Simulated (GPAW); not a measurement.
Crystal: Li2S.

```
S Li
1.0
     0.00000    2.84450    2.84450
     2.84450    0.00000    2.84450
     2.84450    2.84450    0.00000
S Li
1 2
Cartesian
  0.0000 0.0000 0.0000
  4.2668 4.2668 4.2668
  1.4223 1.4223 1.4223
```

```yaml
Program: GPAW 26.7.0
Task: relaxation of cell and atoms
Functional: PBEsol
Dispersion: D3
Potentials_or_basis: PAW data sets generated in the run's folder for this functional
Cutoff: 800 eV
Basis: pw
k_mesh: 8 × 8 × 8
Occupations: fermi-dirac, width 0.05 eV
Spin: no spin polarisation
```

At the start: pressure -2.3 GPa; volume 15.34 Å³/atom.

Problem. Where does the relaxation end?

Solution. Over 3 steps the energy falls by 6.2 meV/atom and the volume is 14.47 Å³/atom (-5.7 %); space group Fm-3m (No. 225, to 0.05 Å).

The path:
| step | energy change (eV) | largest force (eV/Å) | pressure (GPa) | volume (Å³) |
| --- | --- | --- | --- | --- |
| 1 | 0.0000 | 0.0000 | -2.32 | 46.03 |
| 2 | -0.0020 | 0.0000 | -2.20 | 45.89 |
| 3 | -0.0185 | 0.0000 | 0.14 | 43.40 |

Final structure:
```
S Li
1.0
     0.00000    2.78923    2.78923
     2.78923    0.00000    2.78923
     2.78923    2.78923    0.00000
S Li
1 2
Cartesian
  0.0000 0.0000 0.0000
  4.1838 4.1838 4.1838
  1.3946 1.3946 1.3946
```

Caveat: the real-space grid changes only in steps as the cell moves.

Cost: the PBEsol+D3 cell relaxation behind this (3 atoms in its input) needed 41 s on one thread of Arm Neoverse V2. The host was shared with other jobs.
